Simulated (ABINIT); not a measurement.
A run of ABINIT 10.8.3 (patched build):

The input run.abi:

```
# Pseudopotentials
pp_dirpath "./"
pseudos "Pd.GGA_PBE-JTH.xml, Mn.GGA_PBE-JTH.xml"

# Structure
acell 2.877 2.877 3.585 Angstrom
rprim
     1.0000000000     0.0000000000     0.0000000000
     0.0000000000     1.0000000000     0.0000000000
     0.0000000000     0.0000000000     1.0000000000
ntypat 2
znucl 46 25
natom 2
typat 1 2
xred
     0.5000000000     0.5000000000     0.5000000000
     0.0000000000     0.0000000000     0.0000000000

# Plane-wave basis
ecut 31.0
pawecutdg 53.0
pawxcdev 0

# k points
kptopt 1
ngkpt 7 7 6
nshiftk 1
shiftk 0.0 0.0 0.0

# Exchange and correlation
ixc 15

# Bands and occupations
nband 22
occopt 3
tsmear 0.05 eV

# Spin
nsppol 2
spinat
     0.0000000000     0.0000000000     0.0000000000
     0.0000000000     0.0000000000     4.0000000000

# SCF cycle
nstep 100
tolvrs 1.0e-9

# Output
iomode 3
prtwf 0
prtden 0
prteig 0
prtebands 0
enunit 1
```

Potentials or basis: JTH PAW PBE v2.0.

Launch:

```console
$ abinit run.abi > log 2>&1
```

Hardware: 1 thread of Intel(R) Xeon(R) 6975P-C (Granite Rapids), on a shared host.

Problem. Estimate the wall time of this run.

Solution. Wall time 2.1 min on 1 thread of Intel(R) Xeon(R) 6975P-C (Granite Rapids), on a shared host, peak memory 0.21 GiB. Counts: scf iterations 28, mpi ranks 1, k points 40, bands 22, plane waves 1674.
